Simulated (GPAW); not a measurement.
Crystal: MoS2.

```
Mo S
1.0
     3.22746    0.00000    0.00000
    -1.61373    2.79507    0.00000
     0.00000    0.00000    6.31247
Mo S
1 2
Direct
  0.00000 0.00000 0.50000
  0.66667 0.33333 0.74468
  0.33333 0.66667 0.25532
```

Measurements of this composition are mostly on another form, of space group No. 194.

```yaml
Program: GPAW 26.7.0
Task: relaxation of cell and atoms
Functional: r2SCAN
Dispersion: D3(BJ)
Potentials_or_basis: GPAW PAW data sets (gpaw-data 1.2.1)
Cutoff: 600 eV
Basis: pw
k_mesh: 7 × 7 × 3
Occupations: fermi-dirac, width 0.05 eV
Spin: no spin polarisation
```

At the start: pressure -1.3 GPa; volume 18.98 Å³/atom.

Question: How do energy, volume and symmetry change on relaxing?

Answer: Over 11 steps the energy falls by 8.2 meV/atom and the volume is 17.76 Å³/atom (-6.5 %); space group P-3m1 (No. 164, to 0.05 Å).

The path:
| step | energy change (eV) | largest force (eV/Å) | pressure (GPa) | volume (Å³) |
| --- | --- | --- | --- | --- |
| 1 | 0.0000 | 0.0905 | -1.32 | 56.94 |
| 2 | -0.0012 | 0.1038 | -1.14 | 56.82 |
| 3 | -0.0083 | 0.1885 | 0.64 | 55.40 |
| 4 | -0.0095 | 0.1498 | 0.61 | 55.20 |
| 5 | -0.0121 | 0.0124 | 0.02 | 54.80 |
| 6 | -0.0129 | 0.0519 | -0.20 | 54.73 |
| 7 | -0.0167 | 0.1633 | -0.87 | 54.35 |
| 8 | -0.0205 | 0.2039 | -1.10 | 53.85 |
| 9 | -0.0234 | 0.1436 | -0.79 | 53.39 |
| 10 | -0.0244 | 0.0426 | -0.27 | 53.28 |
| 11 | -0.0245 | 0.0022 | -0.02 | 53.27 |

Final structure:
```
CELL_PARAMETERS angstrom
3.21446 0.00000 0.00000
-1.60723 2.78380 0.00000
0.00000 0.00000 5.95276
ATOMIC_POSITIONS crystal
Mo 0.00000 0.00000 0.50000
S 0.66667 0.33333 0.75999
S 0.33333 0.66667 0.24001
```

Caveat: the real-space grid changes only in steps as the cell moves; the PAW data sets were made with another functional, which shifts forces and pressure a little.

Timing: the r2SCAN+D3(BJ) cell relaxation behind this (3 atoms in its input) took 9.5 min of wall time on one thread of Arm Neoverse V1. The host was shared with other jobs, which can slow a run.
